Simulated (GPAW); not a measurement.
Crystal: ZnO (zincite).

```
CELL_PARAMETERS angstrom
3.24931 0.00000 0.00000
-1.62465 2.81398 0.00000
0.00000 0.00000 5.20571
ATOMIC_POSITIONS crystal
Zn 0.66667 0.33333 0.00000
Zn 0.33333 0.66667 0.50000
O 0.33333 0.66667 0.87901
O 0.66667 0.33333 0.37901
```

| Quantity | Value |
| --- | --- |
| Program | GPAW 26.7.0 |
| Task | relaxation of cell and atoms |
| Functional | TASK |
| Potentials or basis | GPAW PAW data sets (gpaw-data 1.2.1) |
| Cutoff | 800 eV |
| Basis | pw |
| k mesh | 6 × 6 × 3 |
| Occupations | fermi-dirac, width 0.05 eV |
| Spin | no spin polarisation |

At the start: pressure 7.7 GPa; volume 11.90 Å³/atom.

Q: How do energy, volume and symmetry change on relaxing?

A: Over 7 steps the energy falls by 16.4 meV/atom and the volume is 12.59 Å³/atom (+5.8 %); space group P6_3mc (No. 186, to 0.05 Å).

Step by step:
```tsv
step	energy change (eV)	largest force (eV/Å)	pressure (GPa)	volume (Å³)
1	0.0000	0.0880	7.65	47.60
2	-0.0137	0.0651	6.72	47.89
3	-0.0644	0.0459	0.62	50.09
4	-0.0651	0.0436	0.14	50.29
5	-0.0653	0.0338	-0.01	50.35
6	-0.0655	0.0130	-0.10	50.38
7	-0.0655	0.0035	-0.05	50.36
```

Final structure:
```
CELL_PARAMETERS angstrom
3.30882 0.00000 0.00000
-1.65441 2.86553 0.00000
0.00000 0.00000 5.31136
ATOMIC_POSITIONS crystal
Zn 0.66667 0.33333 0.99904
Zn 0.33333 0.66667 0.49909
O 0.33333 0.66667 0.88004
O 0.66667 0.33333 0.37984
```

Caveat: the k mesh is coarse; the real-space grid changes only in steps as the cell moves; the PAW data sets were made with another functional, which shifts forces and pressure a little.

Time and hardware: the TASK cell relaxation behind this (4 atoms in its input) took 11 min on one thread of Intel Xeon Platinum 8488C (Sapphire Rapids). The host was shared with other jobs.
